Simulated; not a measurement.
Space group Pm-3m (No. 221). a = 4.459 Å, b = 4.459 Å, c = 4.459 Å, α = 90.00°, β = 90.00°, γ = 90.00°
| atom | site | symmetry | x | y | z |
| --- | --- | --- | --- | --- | --- |
| K | 1a | m-3m | 0.0000 | 0.0000 | 0.0000 |
| Cd | 1b | m-3m | 0.5000 | 0.5000 | 0.5000 |
| F | 3c | 4/mm.m | 0.0000 | 0.5000 | 0.5000 |

Equation of state of this KCdF3 structure (not necessarily the ground state), with shape and atoms relaxed at each volume where symmetry leaves them free. Computed with an electronic-structure code, DFT PBE, scalar-relativistic, plane waves, PAW.

Settings: cutoff 420 eV, Γ-centred mesh 6×6×6 on the computed 5-atom cell, Gaussian smearing of 0.02 eV; no spin polarisation.

```tsv
V (Å³/atom)	E − E(largest V) (meV/atom)	P (GPa)	gap on mesh (eV)
15.605	32.05	9.63	3.14
16.137	5.36	6.57	3.14
16.669	-12.13	4.01	3.13
17.201	-21.78	1.86	3.11
17.733	-24.86	0.05	3.09
18.265	-22.39	-1.47	3.06
18.797	-15.34	-2.74	3.03
19.506	0.00	-4.13	2.98
```

Question: Fit a third-order Birch–Murnaghan equation to E(V).

Answer: V0 = 17.75 Å³/atom, B0 = 55 GPa, B0' = 4.8.

Symmetry holds off the tilts and polar distortions that many cubic perovskites undergo.

Wall-clock times with 5 atoms in the input, where recorded: PBE single point (7 runs), 1.6 to 1.8 s each; PBE cell relaxation, 12 s. They ran on one thread of Intel Xeon Platinum 8488C (Sapphire Rapids). The times give a sense of scale, and aren't a controlled comparison. The hosts were shared, so the times are rough. The program was a development build.
